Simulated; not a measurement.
## TlBr: clamped-ion strain scan

Theory: DFT r2SCAN, scalar-relativistic, plane waves, PAW. Settings: plane waves to 500 eV, k-mesh 8×8×8 (Γ-centred), Gaussian smearing 0.05 eV. Spin–orbit coupling is left out, which can shift energies with elements as heavy as these. No spin polarisation. Energies are free energies at this smearing, counted from the undisturbed cell; pressure is positive in compression.

The undisturbed cell (as given, not relaxed at this level; it stands at 0.5 GPa):

```
CELL_PARAMETERS angstrom
3.97000 0.00000 0.00000
0.00000 3.97000 0.00000
0.00000 0.00000 3.97000
ATOMIC_POSITIONS crystal
Tl 0.00000 0.00000 0.00000
Br 0.50000 0.50000 0.50000
```

The cell is strained by ε times the Voigt pattern (1, -1, 0, 0, 0, 0) (xx, yy, zz, yz, xz, xy; engineering shear) with fractional coordinates fixed.

```
      ε  ΔE (meV/atom)
-0.0200            2.1
-0.0100            0.5
 0.0000            0.0
 0.0050            0.1
 0.0125            0.8
 0.0150            1.2
 0.0175            1.6
```

(1) Predict the stress summed along the pattern (GPa, tension positive) at each point.

## Answers

(1)
| ε | stress summed along the pattern (GPa, tension positive) |
| --- | --- |
| -0.0200 | -1.08 |
| -0.0100 | -0.54 |
| 0.0000 | 0.00 |
| 0.0050 | 0.27 |
| 0.0125 | 0.67 |
| 0.0150 | 0.80 |
| 0.0175 | 0.94 |

Run times: 7 of the runs behind this (r2SCAN single point; inputs of 2 atoms) took 3.2 to 11 s of wall time each (median 7.2 s), on one thread (processor not recorded). The program was a development build.
